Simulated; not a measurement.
## TlSbTe2: pressure against volume, fitted

```
CELL_PARAMETERS angstrom
2.21250 1.27739 7.76767
-2.21250 1.27739 7.76767
0.00000 -2.55477 7.76767
ATOMIC_POSITIONS crystal
Tl 0.00000 0.00000 0.00000
Sb 0.50000 0.50000 0.50000
Te 0.24300 0.24300 0.24300
Te 0.75700 0.75700 0.75700
```

Atom numbers follow the list: Tl1, Sb2, Te3, Te4.

The cell is COD entry 2310909, as deposited and not checked against the literature; nothing was relaxed.

No spin–orbit coupling, which matters for the heavy atoms here.

The calculation used an electronic-structure code, DFT, PBEsol, all-electron LAPW, scalar-relativistic.

Numerical set-up: a Γ-centred 9×9×9 k mesh, Fermi–Dirac smearing of 0.05 eV, basis error target 1 meV/atom, no spin polarisation.

The cell is scaled evenly. Fractional coordinates are held (clamped ions).

```
V (Å³/atom)  P (GPa)
     30.954     1.75
     31.613     0.69
     32.271    -0.25
     32.600    -0.68
     32.930    -1.09
     33.259    -1.48
     33.588    -1.84
     34.247    -2.51
```

**Question.** Fit a third-order Birch–Murnaghan curve to the pressures.

**Answer.** P = (3B0/2)(y^(7/2) − y^(5/2))[1 + (3/4)(B0′ − 4)(y − 1)] with y = (V0/V)^(2/3) fits within 0.01 GPa for V0 = 32.089 Å³/atom, B0 = 44.7 GPa and B0′ = 4.57.

**Question.** Predict the pressure at the withheld volume, 34.905 Å³/atom.

**Answer.** There y = 0.9455, so the fit gives -3.11 GPa; the run gave -3.11 GPa.

Time and hardware: 9 timed runs behind this (inputs of 4 atoms) needed 97 s to 2.5 min of wall time each (median 2.3 min), on one thread of AMD EPYC 7R43 (Zen 3) or Arm Neoverse V1. Launch command: `dft run input.yaml --threads 1 --pin off --max-ram 4096MiB --backend cpu --events-out ev --progress --plain --runs-dir out`. The hosts were shared, and the program was a development build.
